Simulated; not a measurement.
## YbI2: the effect of fixed moment

The system is YbI2.

```
CELL_PARAMETERS angstrom
4.49570 0.00000 0.00000
-2.24785 3.89339 0.00000
0.00000 0.00000 7.69703
ATOMIC_POSITIONS crystal
Yb 0.00000 0.00000 0.00000
I 0.66667 0.33333 0.23088
I 0.33333 0.66667 0.76912
```

The cell comes from a database or a generator and needn't be the stable form of this composition.

Alike in all runs:

| Property | Result |
| --- | --- |
| Program | unnamed code |
| Task | single point |
| Functional | PBEsol |
| Potentials or basis | built-in PAW |
| Cutoff | 420 eV (not typed: the program's choice for these potentials) |
| k mesh | 6 × 6 × 3 |
| Occupations | fermi-dirac, width 0.05 eV |

| fixed moment | spin | starting moments | energy over the lowest run (meV/atom) | pressure (GPa) | largest force (eV/Å) |
| --- | --- | --- | --- | --- | --- |
| 0 | collinear spin, program default start | - | 0.0 | -1.3 | 0.19 |
| 0.2 | collinear spin, ferromagnetic start | [0.2, 0.0, 0.0] μB | 33.5 | -1.5 | 0.21 |
| 0.5 | collinear spin, ferromagnetic start | [0.5, 0.0, 0.0] μB | 115.4 | -1.8 | 0.25 |
| 0.8 | collinear spin, ferromagnetic start | [0.8, 0.0, 0.0] μB | 244.4 | -2.1 | 0.30 |
| 1 | collinear spin, ferromagnetic start | [1.0, 0.0, 0.0] μB | 347.4 | -2.4 | 0.34 |
| 1.2 | collinear spin, ferromagnetic start | [1.2, 0.0, 0.0] μB | ? | ? | ? |
| 1.5 | collinear spin, ferromagnetic start | [1.5, 0.0, 0.0] μB | 643.7 | -2.9 | 0.41 |
| 2 | collinear spin, ferromagnetic start | [2.0, 0.0, 0.0] μB | 986.5 | -3.3 | 0.45 |

What does the run with fixed moment 1.2 give?

Energy over the lowest run 460.5 meV/atom; pressure -2.6 GPa; largest force 0.37 eV/Å.

Worked out: A parabola through the other rows of the energy over the lowest run, of slope 561 meV/atom per unit of fixed moment there, gives 448.7 meV/atom, against the run's 460.5. A straight line through the other rows of the pressure, of slope -1.03 GPa per unit of fixed moment, gives -2.5 GPa, against the run's -2.6. A parabola through the other rows of the largest force, of slope 0.132 eV/Å per unit of fixed moment there, gives 0.36 eV/Å, against the run's 0.37.

Caveats: this functional lacks dispersion, which binds the layers, so the pressure and a relaxed spacing across them are unreliable; the total moment is fixed, so each spin has its own Fermi level; the PAW data sets come from PBE, with cores solved anew for the run's functional, which leaves a small shift of forces and pressure; the thresholds are loose for stress.

Timing: 8 timed runs behind this (PBEsol single point; inputs of 3 atoms) took 4.3 to 11 s of wall time each (median 7.2 s), on 2 threads of AMD EPYC 7R43 (Zen 3). Launch command: `dft run input.yaml --threads 2 --pin off --max-ram 5632MiB --backend cpu --events-out ev --progress --plain --runs-dir out`. The hosts were shared, and the program was a development build.
